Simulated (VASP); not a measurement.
Runs of VASP 6.6.1 on HfPbO3. Symmetry: Pm-3m, No. 221, cubic system. The conventional cell has a = 3.982 Å, b = 3.982 Å, c = 3.982 Å, α = 90.00°, β = 90.00°, γ = 90.00°. Around Hf (site symmetry m-3m) lie 6 O at 1.99 Å. Pb (site symmetry m-3m) has 12 O at 2.82 Å as nearest neighbours. O (site symmetry 4/mmm) has 2 Hf at 1.99 Å as nearest neighbours. The cell comes from a database or a generator and needn't be the stable form of this composition.

| cell | gap on the mesh (eV) | pressure (GPa) |
| --- | --- | --- |
| Pm-3m, 12.63 Å³/atom | 2.50 | 27.7 |
| Pm-3m, 13.2 Å³/atom | 2.50 | 16.2 |
| Pm-3m, 15.5 Å³/atom | (a) | -11.0 |
| Pm-3m, 16.07 Å³/atom | 2.07 | (b) |

Alike in all rows: task single point; level PBE; potentials or basis VASP PAW PBE potentials, release 64 (Hf_pv, Pb_d, O); no spin polarisation; k mesh 4 × 4 × 4; cutoff (eV) 520; smearing gaussian 0.01 eV.

Estimate the missing entries.

(a) 2.17; (b) -14.8.

Caveats: spin-orbit coupling is left out, which as a rule narrows the gap of such compounds by several tenths of an eV; so large a pressure means that the cell lies far from this level's equilibrium, or that cutoff or potentials fall short (some runs).

A k mesh can miss the band edges, and the runs leave out spin-orbit coupling on Hf, Pb.

Cost: 4 timed runs behind this (PBE single point; inputs of 5 atoms) took 26 to 29 s of wall time each, on one MPI rank of AMD EPYC 7R13 (Zen 3). Launch command: `mpirun -np 1 vasp_std > vasp.out`. The hosts were shared with other jobs, which can slow a run.
